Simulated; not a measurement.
## ZrHg$_{3}$: distorted cells

Computed with DFT PBEsol, scalar-relativistic, plane waves, PAW.

Cutoff 420 eV; k points 10×10×10 on the computed 4-atom cell (Γ-centred); Gaussian smearing, width 0.10 eV; no spin polarisation.

Reference cell:

```yaml
crystal:
  lattice:
    - [4.36520, 0.00000, 0.00000]
    - [0.00000, 4.36520, 0.00000]
    - [0.00000, 0.00000, 4.36520]
  atoms:
    - { symbol: Zr, position: [0.00000, 0.00000, 0.00000] }
    - { symbol: Hg, position: [0.00000, 0.50000, 0.50000] }
    - { symbol: Hg, position: [0.50000, 0.00000, 0.50000] }
    - { symbol: Hg, position: [0.50000, 0.50000, 0.00000] }
```

Each variant moves atoms of this cell by the vectors given, if any (Å), and then applies a symmetric strain (tensor components, Cartesian axes). The reference cell isn't relaxed at this level. Energies are per atom at zero smearing, counted from the lowest variant. Pressure is positive in compression.

1. strain (xx yy zz yz xz xy, %) 4.61 4.61 4.61 0.00 0.00 0.00
2. strain (xx yy zz yz xz xy, %) -5.29 -1.85 -2.74 -0.01 0.29 -0.52; moves: Zr1 (0.087, -0.029, 0.032); Hg2 (-0.075, 0.206, -0.087); Hg3 (-0.053, -0.073, 0.066); Hg4 (0.042, -0.104, -0.011)
3. strain (xx yy zz yz xz xy, %) 2.30 2.30 2.30 0.00 0.00 0.00
4. strain (xx yy zz yz xz xy, %) 4.28 4.28 4.28 0.00 0.00 0.00

| variant | ΔE (meV/atom) | P (GPa) | largest force (eV/Å) | gap on mesh (eV) | space group |
| --- | --- | --- | --- | --- | --- |
| 1 | 76.8 | -9.67 | 0.00 | 0 | Pm-3m |
| 2 | ? | ? | ? | ? | ? |
| 3 | 0.0 | -5.96 | 0.00 | 0 | Pm-3m |
| 4 | 63.5 | -9.24 | 0.00 | 0 | Pm-3m |

Give the withheld rows.

```
variant  ΔE (meV/atom) P (GPa) largest force (eV/Å) gap on mesh (eV) space group
      2          110.2    15.56                  1.70                 0           P1
```

Spin-orbit coupling is left out, which matters for the bands of heavy elements.

Time and hardware: 4 timed runs behind this (PBEsol single point; inputs of 4 atoms) took 6.6 to 78 s of wall time each, on one thread (processor not recorded). The program was a development build.
